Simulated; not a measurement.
InTe, 2 atoms in the cell. The structure is cubic, space group Fm-3m (No. 225). Conventional cell: a = 6.160 Å, b = 6.160 Å, c = 6.160 Å, α = 90.00°, β = 90.00°, γ = 90.00°. Around Te (site symmetry m-3m) lie 6 In at 3.08 Å. Around In (site symmetry m-3m) lie 6 Te at 3.08 Å. 

| Property | Result |
| --- | --- |
| Program | unnamed code |
| Task | band structure |
| Functional | PBEsol |
| Potentials or basis | all-electron LAPW, inner shells corrected to Dirac's equation |
| Cutoff | 199 eV (chosen from the basis error) |
| Basis error allowed | 0.001 eV/atom |
| k mesh | 8 × 8 × 8 |
| Occupations | fermi-dirac, width 0.05 eV |
| Spin | no spin polarisation |

Potentials or basis: all-electron LAPW, inner shells corrected to Dirac's equation.

Run with:

```sh
$ dft run input.yaml --threads 1 --pin off --max-ram 3072MiB --backend cpu --events-out ev --progress --plain --runs-dir out
```

Hardware: 1 thread of Arm Neoverse V1, with other jobs on the host.

Q: Estimate the wall time of this run.

A: It took 12 s on 1 thread of Arm Neoverse V1, on a shared host, peak memory 0.31 GiB. Counts: scf iterations 7, plane waves 339, k points 29, bands 27.
